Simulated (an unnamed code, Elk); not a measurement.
Files that Elk wrote for NaLuS$_{2}$, in atomic units. Theory: Elk 11.2.3 with local patches, DFT, PBE, all-electron APW+lo, Dirac cores, scalar-relativistic bands.

```xyz
4
Lattice="1.9455 1.1232 6.6167 -1.9455 1.1232 6.6167 0.0000 -2.2464 6.6167" Properties=species:S:1:pos:R:3 pbc="T T T"
Na    0.0000    0.0000    0.0000
Lu    0.0000    0.0000    9.9250
S     0.0000    0.0000    4.7930
S     0.0000    0.0000   15.0570
```

The cell is a measured one (Crystallography Open Database entry 2019541); the temperature and pressure of the measurement aren't taken into account, and nothing was relaxed.

The runs use a Γ-centred 7×7×7 k mesh, Fermi–Dirac smearing of 0.0272 eV, R·Kmax = 8 on the mean sphere radius, lmax = 10, no spin polarisation; Elk's stock basis has no local orbital for empty d or f shells, so empty levels can lie too high; the unnamed code's LAPW agrees with Elk's plain run of this crystal within 0.15 eV in the gap (where the two part, Elk's levels and gaps are left out).

LINENGY.OUT

```
Species : 1 (Na), atom : 1
 APW functions :
  l = 0, energy derivative = 0 :   0.1500000000    
  l = 1, energy derivative = 0 :   0.1500000000    
  l = 2, energy derivative = 0 :   0.1500000000    
  l = 3, energy derivative = 0 :   0.1500000000    
  l = 4, energy derivative = 0 :   0.1500000000    
  l = 5, energy derivative = 0 :   0.1500000000    
  l = 6, energy derivative = 0 :   0.1500000000    
  l = 7, energy derivative = 0 :   0.1500000000    
  l = 8, energy derivative = 0 :   0.1500000000    
  l = 9, energy derivative = 0 :   0.1500000000    
  l = 10, energy derivative = 0 :   0.1500000000    
 local-orbital functions :
  l.o. = 1, l = 0, energy derivative = 0 :   0.1500000000    
  l.o. = 1, l = 0, energy derivative = 1 :   0.1500000000    
  l.o. = 2, l = 1, energy derivative = 0 :   0.1500000000    
  l.o. = 2, l = 1, energy derivative = 1 :   0.1500000000    
  l.o. = 3, l = 0, energy derivative = 0 :   0.1500000000    
  l.o. = 3, l = 0, energy derivative = 0 :   -1.709963450    
  l.o. = 4, l = 1, energy derivative = 0 :   0.1500000000    
  l.o. = 4, l = 1, energy derivative = 0 :  -0.6735112518    
  l.o. = 5, l = 1, energy derivative = 0 :   0.1500000000    
  l.o. = 5, l = 1, energy derivative = 1 :   0.1500000000    
  l.o. = 5, l = 1, energy derivative = 2 :   0.1500000000    
Species : 2 (Lu), atom : 1
 APW functions :
  l = 0, energy derivative = 0 :   0.1500000000    
  l = 1, energy derivative = 0 :   0.1500000000    
  l = 2, energy derivative = 0 :   0.1500000000    
  l = 3, energy derivative = 0 :   0.1500000000    
  l = 4, energy derivative = 0 :   0.1500000000    
  l = 5, energy derivative = 0 :   0.1500000000    
  l = 6, energy derivative = 0 :   0.1500000000    
  l = 7, energy derivative = 0 :   0.1500000000    
  l = 8, energy derivative = 0 :   0.1500000000    
  l = 9, energy derivative = 0 :   0.1500000000    
  l = 10, energy derivative = 0 :   0.1500000000    
 local-orbital functions :
  l.o. = 1, l = 0, energy derivative = 0 :   0.1500000000    
  l.o. = 1, l = 0, energy derivative = 1 :   0.1500000000    
  l.o. = 2, l = 1, energy derivative = 0 :   0.1500000000    
  l.o. = 2, l = 1, energy derivative = 1 :   0.1500000000    
  l.o. = 3, l = 2, energy derivative = 0 :   0.1500000000    
  l.o. = 3, l = 2, energy derivative = 1 :   0.1500000000    
  l.o. = 4, l = 3, energy derivative = 0 :   0.1500000000    
  l.o. = 4, l = 3, energy derivative = 1 :   0.1500000000    
  l.o. = 5, l = 3, energy derivative = 0 :   0.1500000000    
  l.o. = 5, l = 3, energy derivative = 0 :   0.1231282526E-01
  l.o. = 6, l = 0, energy derivative = 0 :   0.1500000000    
  l.o. = 6, l = 0, energy derivative = 0 :   -1.872889755    
  l.o. = 7, l = 1, energy derivative = 0 :   0.1500000000    
  l.o. = 7, l = 1, energy derivative = 0 :  -0.7864691768    
  l.o. = 8, l = 3, energy derivative = 0 :   0.1500000000    
  l.o. = 8, l = 3, energy derivative = 1 :   0.1500000000    
  l.o. = 8, l = 3, energy derivative = 2 :   0.1500000000    
Species : 3 (S), atom : 1
 APW functions :
  l = 0, energy derivative = 0 :   0.1500000000    
  l = 1, energy derivative = 0 :   0.1500000000    
  l = 2, energy derivative = 0 :   0.1500000000    
  l = 3, energy derivative = 0 :   0.1500000000    
  l = 4, energy derivative = 0 :   0.1500000000    
  l = 5, energy derivative = 0 :   0.1500000000    
  l = 6, energy derivative = 0 :   0.1500000000    
  l = 7, energy derivative = 0 :   0.1500000000    
  l = 8, energy derivative = 0 :   0.1500000000    
  l = 9, energy derivative = 0 :   0.1500000000    
  l = 10, energy derivative = 0 :   0.1500000000    
 local-orbital functions :
  l.o. = 1, l = 0, energy derivative = 0 :   0.1500000000    
  l.o. = 1, l = 0, energy derivative = 1 :   0.1500000000    
  l.o. = 2, l = 1, energy derivative = 0 :   0.1500000000    
  l.o. = 2, l = 1, energy derivative = 1 :   0.1500000000    
  l.o. = 3, l = 0, energy derivative = 0 :   0.1500000000    
  l.o. = 3, l = 0, energy derivative = 0 :   0.2582097704E-01
Species : 3 (S), atom : 2
 APW functions :
  l = 0, energy derivative = 0 :   0.1500000000    
  l = 1, energy derivative = 0 :   0.1500000000    
  l = 2, energy derivative = 0 :   0.1500000000    
  l = 3, energy derivative = 0 :   0.1500000000    
  l = 4, energy derivative = 0 :   0.1500000000    
  l = 5, energy derivative = 0 :   0.1500000000    
  l = 6, energy derivative = 0 :   0.1500000000    
  l = 7, energy derivative = 0 :   0.1500000000    
  l = 8, energy derivative = 0 :   0.1500000000    
  l = 9, energy derivative = 0 :   0.1500000000    
  l = 10, energy derivative = 0 :   0.1500000000    
 local-orbital functions :
  l.o. = 1, l = 0, energy derivative = 0 :   0.1500000000    
  l.o. = 1, l = 0, energy derivative = 1 :   0.1500000000    
  l.o. = 2, l = 1, energy derivative = 0 :   0.1500000000    
  l.o. = 2, l = 1, energy derivative = 1 :   0.1500000000    
  l.o. = 3, l = 0, energy derivative = 0 :   0.1500000000    
  l.o. = 3, l = 0, energy derivative = 0 :   0.2582097704E-01
```

EVALCORE.OUT

```
Species :    1 (Na), atom :    1
 n =  1, l =  0, k =  1 :   -37.60916238    
Species :    2 (Lu), atom :    1
 n =  1, l =  0, k =  1 :   -2320.920689    
 n =  2, l =  0, k =  1 :   -394.5316092    
 n =  2, l =  1, k =  1 :   -376.5087191    
 n =  2, l =  1, k =  2 :   -335.4359705    
 n =  3, l =  0, k =  1 :   -89.12896850    
 n =  3, l =  1, k =  1 :   -81.16603220    
 n =  3, l =  1, k =  2 :   -72.40484125    
 n =  3, l =  2, k =  2 :   -58.90787523    
 n =  3, l =  2, k =  3 :   -56.99531361    
 n =  4, l =  0, k =  1 :   -17.45297266    
 n =  4, l =  1, k =  1 :   -14.21174838    
 n =  4, l =  1, k =  2 :   -12.21839132    
 n =  4, l =  2, k =  2 :   -6.894563438    
 n =  4, l =  2, k =  3 :   -6.530642933    
Species :    3 (S), atom :    1
 n =  1, l =  0, k =  1 :   -87.96261125    
 n =  2, l =  0, k =  1 :   -7.341554103    
 n =  2, l =  1, k =  1 :   -5.342850809    
 n =  2, l =  1, k =  2 :   -5.296500390    
Species :    3 (S), atom :    2
 n =  1, l =  0, k =  1 :   -87.96261125    
 n =  2, l =  0, k =  1 :   -7.341554103    
 n =  2, l =  1, k =  1 :   -5.342850809    
 n =  2, l =  1, k =  2 :   -5.296500390
```

EFG.OUT

```
(electric field gradient tensor is in Cartesian coordinates)
Species :    1 (Na), atom :    1
 EFG tensor :
 -0.9879052484E-02  0.8465082998E-17 -0.1213237146E-16
  0.8465082998E-17 -0.9879052484E-02  0.9362308995E-12
 -0.1213237146E-16  0.9362308995E-12  0.1975810497E-01
 trace :   0.4163336342E-16
 eigenvalues :
 -0.9879052484E-02 -0.9879052484E-02  0.1975810497E-01
Species :    2 (Lu), atom :    1
 EFG tensor :
  0.1162429593      0.1469340377E-16 -0.2898490176E-16
  0.1469340377E-16  0.1162429593      0.1710291953E-11
 -0.2898490176E-16  0.1710291953E-11 -0.2324859186    
 trace :  -0.9159339953E-15
 eigenvalues :
 -0.2324859186      0.1162429593      0.1162429593    
Species :    3 (S), atom :    1
 EFG tensor :
 -0.6753944514E-02 -0.1877677643E-16 -0.1274592058E-15
 -0.1877677643E-16 -0.6753944519E-02  0.1321969736E-11
 -0.1274592058E-15  0.1321969736E-11  0.1350788903E-01
 trace :   0.4857225733E-16
 eigenvalues :
 -0.6753944519E-02 -0.6753944514E-02  0.1350788903E-01
Species :    3 (S), atom :    2
 EFG tensor :
 -0.6753944514E-02 -0.1029917478E-16 -0.9553553084E-16
 -0.1029917478E-16 -0.6753944519E-02  0.1321920110E-11
 -0.9553553084E-16  0.1321920110E-11  0.1350788903E-01
 trace :  -0.7979727989E-16
 eigenvalues :
 -0.6753944519E-02 -0.6753944514E-02  0.1350788903E-01
```

(1) Convert the first atom's largest eigenvalue in EFG.OUT to Vzz in SI units.

(2) The reference level, the valence-band top, lies at 0.14722 Ha. How far below it, in eV, is the 1s level of the first atom?

Answers

(1) Elk prints second derivatives of an electron's potential energy, so Vzz = −(0.0198) × 9.7174×10²¹ V/m² = -0.19×10²¹ V/m².

(2) 1027.4 eV.

Wall time with 4 atoms in the input: unnamed code, 66 s, on one thread (processor not recorded). Time covers all that its run computed. The unnamed code was a development build.
